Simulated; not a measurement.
# Al$_{3}$Ni$_{2}$: how the free axis answers a strain

Al$_{3}$Ni$_{2}$, P-3m1, a = 4.043 Å, c = 4.905 Å. The program: PBE, PAW, 420 eV, Γ-centred 12×12×8 mesh on 5 atoms, Gaussian smearing 0.10 eV; no spin polarisation. Series: biaxial strain in the a-b plane, c and atoms relaxed; x is the strain in per cent. y is the change of c in per cent of 4.905 Å.

```tsv
x (%)	y (%)
-3.0	?
-2.0	0.90
-1.0	0.42
0.0	0.00
1.0	-0.37
2.0	-0.70
3.0	-1.00
```

**Question.** Fit y = c1 x + c2 x² to the other rows, say what c1 measures, and predict the missing y.

**Answer.** Least squares on the rows shown. y = −0.4010 x + 0.02327 x². With no stress along c, c1 = −2C13/C33 = -0.401. At x = -3.0 the fit asked for gives 1.41 %. The run gave 1.49 %, so the fit is 0.08 % too low, 3.2 % of the span of the series, against an rms of 0.007 % on the fitted rows. The row lies outside the fitted range. With a term in x³ added, a fit to the same known rows predicts 1.45 %, which recovers part of the miss; the known rows don't hold the rest.

Timing: 7 of the runs behind this (inputs of 5 atoms) took 6.4 to 41 s of wall time each (median 35 s), on one thread of Intel Xeon 6975P-C (Granite Rapids) or Intel Xeon Platinum 8488C (Sapphire Rapids). The hosts were shared, and the program was a development build.
